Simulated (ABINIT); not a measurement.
Crystal: Ti3AlC.

```
Ti Al C
1.0
     4.16994    0.00000    0.00000
     0.00000    4.16994    0.00000
     0.00000    0.00000    4.16994
Ti Al C
3 1 1
Direct
  0.00000 0.50000 0.50000
  0.50000 0.00000 0.50000
  0.50000 0.50000 0.00000
  0.00000 0.00000 0.00000
  0.50000 0.50000 0.50000
```

The cell comes from a database or a generator and needn't be the stable form of this composition.

* Program: ABINIT 10.8.3 (patched build)
* Task: single point
* Functional: PBE
* Potentials or basis: JTH PAW PBE v2.0
* Cutoff: 517 eV
* k mesh: 7 × 7 × 7
* Occupations: fermi-dirac, width 0.05 eV
* Spin: no spin polarisation

On this cell: pressure 1.2 GPa; largest force zero by symmetry; band gap on the k mesh none (metal or under the smearing width).

The same run follows on a disturbed copy (atoms moved at random, drawn with an rms of 0.05 Å):

```
Ti Al C
1.0
     4.16994    0.00000    0.00000
     0.00000    4.16994    0.00000
     0.00000    0.00000    4.16994
Ti Al C
3 1 1
Direct
  0.00089 0.49444 0.49544
  0.49779 0.99429 0.49271
  0.50207 0.51157 0.99562
  0.01229 0.99319 0.98895
  0.49832 0.50353 0.50411
```

**Question.** What does the disturbed cell give?

**Answer.** The energy (extrapolated to zero smearing) moves by +12.1 meV/atom; pressure 1.5 GPa; largest force 0.975 eV/Å; band gap on the k mesh none (metal or under the smearing width).

Forces on the atoms (eV/Å):
```
Ti  -0.177  0.232 -0.108
Ti   0.210  0.860  0.027
Ti   0.001 -0.621  0.510
Al  -0.305  0.220  0.203
C    0.271 -0.692 -0.632
```

Stress tensor (GPa, compression positive):
```
 1.45 -0.11  0.02
-0.11  1.63  0.02
 0.02  0.02  1.54
```

Of two timed runs behind this (PBE single point; inputs of 5 atoms), the shorter took 49 s of wall time and the longer 7.2 min, on one thread of Arm Neoverse V1. Launch command: `abinit run.abi > log 2>&1`. The hosts were shared with other jobs, which can slow a run.
